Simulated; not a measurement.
# AgCl across functionals

```
Ag Cl
1.0
     0.00000    2.77315    2.77315
     2.77315    0.00000    2.77315
     2.77315    2.77315    0.00000
Ag Cl
1 1
Direct
  0.50000 0.50000 0.50000
  0.00000 0.00000 0.00000
```

Atom numbers follow the list: Ag1, Cl2.

The cell is COD entry 9011666, as deposited and not checked against the literature; nothing was relaxed.

One fixed cell is solved with several functionals by full-potential LAPW, scalar-relativistically. A positive pressure means that the functional wants a larger cell.

The runs use a Γ-centred 9×9×9 k mesh, Fermi–Dirac smearing of 0.01 eV, basis error target 0.5 meV/atom, no spin polarisation.

(1) One of the runs gave P (GPa) = 1.61, gap over the k mesh and a high-symmetry path (eV) = 0.91, lowest level at Γ above −25 eV, from the valence-band top or, without a gap, the Fermi level (eV) = -15.15. Which setting was it?
A. PBE
B. PBEsol
C. r²SCAN
D. LDA

## Answers

(1) A. The full set:
```json
{"setting": "PBE", "P (GPa)": "1.61", "gap over the k mesh and a high-symmetry path (eV)": "0.91", "lowest level at Γ above −25 eV, from the valence-band top or, without a gap, the Fermi level (eV)": "-15.15"}
{"setting": "LDA", "P (GPa)": "-5.57", "gap over the k mesh and a high-symmetry path (eV)": "0.62", "lowest level at Γ above −25 eV, from the valence-band top or, without a gap, the Fermi level (eV)": "-15.07"}
{"setting": "PBEsol", "P (GPa)": "-2.64", "gap over the k mesh and a high-symmetry path (eV)": "0.73", "lowest level at Γ above −25 eV, from the valence-band top or, without a gap, the Fermi level (eV)": "-15.14"}
{"setting": "r²SCAN", "P (GPa)": "-0.02", "gap over the k mesh and a high-symmetry path (eV)": "1.48", "lowest level at Γ above −25 eV, from the valence-band top or, without a gap, the Fermi level (eV)": "-15.77"}
```

Time and hardware: 4 timed runs behind this (inputs of 2 atoms) took 5.7 to 11 s of wall time each, on one thread of Arm Neoverse V2 (where recorded). Launch command: `dft run input.yaml --threads 1 --pin off --max-ram 2048MiB --backend cpu --events-out ev --progress --plain --runs-dir out`. Some hosts were shared, and the program was a development build.
